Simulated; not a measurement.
TlBiS₂: strain and displacement

```
Tl Bi S
1.0
     2.05205    1.18475    7.29067
    -2.05205    1.18475    7.29067
     0.00000   -2.36950    7.29067
Tl Bi S
1 1 2
Direct
  0.50000 0.50000 0.50000
  0.00000 0.00000 0.00000
  0.26240 0.26240 0.26240
  0.73760 0.73760 0.73760
```

Atoms are numbered in the order listed.

The structure is an experimental refinement, used without relaxation.

Spin–orbit coupling is left out, though it moves levels of the heavy atoms by tenths of an eV or more.

The calculation used an electronic-structure code, DFT, PBEsol, all-electron PAW with datasets made for the crystal, scalar-relativistic.

Settings: a Γ-centred 8×8×8 k mesh, Fermi–Dirac smearing of 0.03 eV, cutoff 260 eV (chosen by the program for this cell), no spin polarisation.

The unchanged cell is at -0.59 GPa.

x, y and z are the Cartesian axes of the cell as listed; fractional coordinates follow a strain, and an engineering shear is twice the off-diagonal strain component.

Vzz stands for the principal value of largest size of the field-gradient tensor, whatever its axis.

Spin–orbit coupling is left out, which moves gradients at and beside heavy atoms by some per cent and at worst by a factor of two.

Task: With this change (equal xy, yz and zx engineering shear strains of -2 %), what becomes of the energy and stress and forces and field gradients?

Result: Energy change +6 meV/atom; stress change (xx, yy, zz, yz, xz, xy) 0.64, -0.37, 0.14, 1.00, 1.51, 1.21 GPa, compression positive; change of the force on S3 (-0.187, -0.123, -0.013) eV/Å; Vzz in 10²¹ V/m²: Tl1 -7.45 → -9.03 (η = 0.40), Bi2 1.76 → -10.73 (η = 0.16), S3 -0.53 → -0.73 (η = 0.53).

Task: With this change (equal xy, yz and zx engineering shear strains of -1 %), what becomes of the energy and stress and forces and field gradients?

Result: Energy change +1 meV/atom; stress change (xx, yy, zz, yz, xz, xy) 0.28, -0.21, 0.03, 0.49, 0.73, 0.59 GPa, compression positive; change of the force on S3 (-0.091, -0.060, -0.003) eV/Å; Vzz in 10²¹ V/m²: Tl1 -7.45 → -7.83 (η = 0.28), Bi2 1.76 → -5.46 (η = 0.35), S3 -0.53 → -0.58 (η = 0.42).

With equal xy, yz and zx engineering shear strains of +1 %: energy change +1 meV/atom; stress change (xx, yy, zz, yz, xz, xy) -0.20, 0.26, 0.03, -0.47, -0.69, -0.56 GPa, compression positive; change of the force on S3 (0.085, 0.057, -0.003) eV/Å; Vzz in 10²¹ V/m²: Tl1 -7.45 → -7.74 (η = 0.36), Bi2 1.76 → 5.42 (η = 0.30), S3 -0.53 → -0.56 (η = 0.56).

Task: With this change (equal xy, yz and zx engineering shear strains of +2 %), what becomes of the energy and stress and forces and field gradients?

Result: Energy change +6 meV/atom; stress change (xx, yy, zz, yz, xz, xy) -0.32, 0.57, 0.13, -0.91, -1.34, -1.10 GPa, compression positive; change of the force on S3 (0.166, 0.111, -0.012) eV/Å; Vzz in 10²¹ V/m²: Tl1 -7.45 → -8.44 (η = 0.69), Bi2 1.76 → 10.45 (η = 0.17), S3 -0.53 → 0.64 (η = 0.96).

Run times: 5 timed runs behind this (inputs of 4 atoms) needed 37 s to 1.9 min of wall time each (median 1.8 min), on one thread of Arm Neoverse V2 or Intel Xeon Platinum 8259CL (Skylake/Cascade Lake). Launch command: `dft run input.yaml --threads 1 --pin off --max-ram 4096MiB --backend cpu --events-out ev --progress --plain --runs-dir out`. The hosts were shared, and the program was a development build.
